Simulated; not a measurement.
# SnO$_{2}$: from supercell energies to defect levels (Mn on the Sn site)

Method: DFT PBE, scalar-relativistic, plane waves, PAW. Run with 420 eV cutoff, 2×2×2 k-mesh, shifted by half a step, Gaussian smearing of 0.01 eV, collinear spin.

Host crystal, relaxed:

```cif
data_structure
_symmetry_space_group_name_H-M 'P 1'
_symmetry_Int_Tables_number 1
_cell_length_a 4.8272
_cell_length_b 4.8272
_cell_length_c 3.2382
_cell_angle_alpha 90.000
_cell_angle_beta 90.000
_cell_angle_gamma 90.000
_cell_volume 75.45
loop_
_atom_site_label
_atom_site_type_symbol
_atom_site_fract_x
_atom_site_fract_y
_atom_site_fract_z
_atom_site_occupancy
Sn1 Sn 0.50000 0.50000 0.50000 1
Sn2 Sn 0.00000 0.00000 0.00000 1
O1 O 0.19342 0.80658 0.50000 1
O2 O 0.80658 0.19342 0.50000 1
O3 O 0.30658 0.30658 0.00000 1
O4 O 0.69342 0.69342 0.00000 1
```

The Mn on the Sn site was set at (0.500, 0.500, 0.500) of the host cell, in a supercell of 48 sites (604 Å³), relaxed at fixed cell in each charge q. The host's Kohn–Sham gap is 0.68 eV and its static dielectric constant 13.0 (mean). For each charge: the supercell's free energy over the neutral one with q electrons exchanged at the valence band top, F(q) − F(0) + qE_v; the image-charge term; and the term that aligns the potential far from the defect with the host's.

| q | F(q) − F(0) + qE_v (eV) | image charge (eV) | alignment (eV) |
| --- | --- | --- | --- |
| +1 | 0.279 | 0.191 | -0.302 |
| 0 | 0.000 | 0.000 | 0.000 |
| -1 | 1.496 | 0.191 | 0.129 |

Problem. Add the terms and find the levels between neighbouring charges, ε(q/q′) = [A(q′) − A(q)]/(q − q′), with and without the two corrections.

Solution. A(q): 0.168 eV for +1, 0.000 eV for 0, 1.816 eV for -1.
| level | corrected (eV over E_v) | uncorrected (eV) |
| --- | --- | --- |
| (+1/0) | -0.17 | -0.28 |
| (0/-1) | 1.82 | 1.50 |

As a check, a point charge in a simple cubic cell of this volume has q²αe²/(2εL) = 0.186 q² eV (e² = 14.40 eV Å, α = 2.837, L = 8.45 Å); the shape of the real cell and the anisotropy of ε can change it somewhat. The term grows as q², so it pushes donor levels down and acceptor levels up. The program doubts the alignment for q = -1, so levels beside it are uncertain by about that term.

Problem. Which of these charges is lowest with the Fermi level at the valence band top, at mid-gap and at the conduction band bottom?

Solution. The line A(q) + qE_F that lies lowest gives the charge: 0 at E_F = 0.00 eV, 0 at E_F = 0.34 eV, 0 at E_F = 0.68 eV. (+1/0) and (0/-1) fall outside this Kohn–Sham gap, so the change of charge isn't reached within it; the real gap is usually wider and may hold a localised level, while a level that comes from a carrier in the host's bands only marks the band edge and moves with it. In charge +1 the cell has partly filled levels, from a carrier spread over the host's bands, a defect level that the small cell broadens into a band, or a degenerate defect level that the symmetric start can't split, so the levels beside it are doubtful. In charge +1 the extra carrier may sit in the host's bands, sampled away from their edge; a term of -0.17 eV would put the level beside it at that edge (it also undoes corrections that don't apply to a spread carrier) and isn't included above. In charge -1 the extra carrier may sit in the host's bands, sampled away from their edge; a term of -1.12 eV would put the level beside it at that edge (it also undoes corrections that don't apply to a spread carrier) and isn't included above. Charges beyond those computed could lie lower near the band edges.

Problem. The neutral defect forms at 0.53 eV with atoms taken from and returned to the elements. What are the formation energies at those three Fermi levels, and what share of sites would hold the defect at 1200 K with E_F at mid-gap, if the host still stood at that temperature?

Solution. E_f = E_f(0) + A(q) + qE_F = 0.53, 0.53, 0.53 eV. In the dilute limit the share is exp(−E_f/k_BT) = exp(−0.529/0.1034) = 6.0×10⁻³, leaving out degeneracy and vibrational entropy. Both elements stand at their elemental potentials, a limit that the host or competing compounds often put out of reach. The small cell and the narrow Kohn–Sham gap leave errors of tenths of an eV or more, which change the share by orders of magnitude.

Run times: 7 of the runs behind this (inputs of 2 to 48 atoms) took 5.1 s to 8.9 min of wall time each (median 96 s), on 1 to 10 threads of various Arm Neoverse and Intel Xeon processors (where recorded). Among them: PBE single point, 5.1 s on 4 threads; PBE relaxation (3 runs), 6 to 8.9 min each on 4 threads. Launch command of the longest: `dft run input.yaml --threads 4 --pin off --max-ram 6144MiB --backend cpu --events-out ev --progress --plain --runs-dir out`. This isn't a like-for-like benchmark. Some machines were shared with other jobs. The program was a development build.
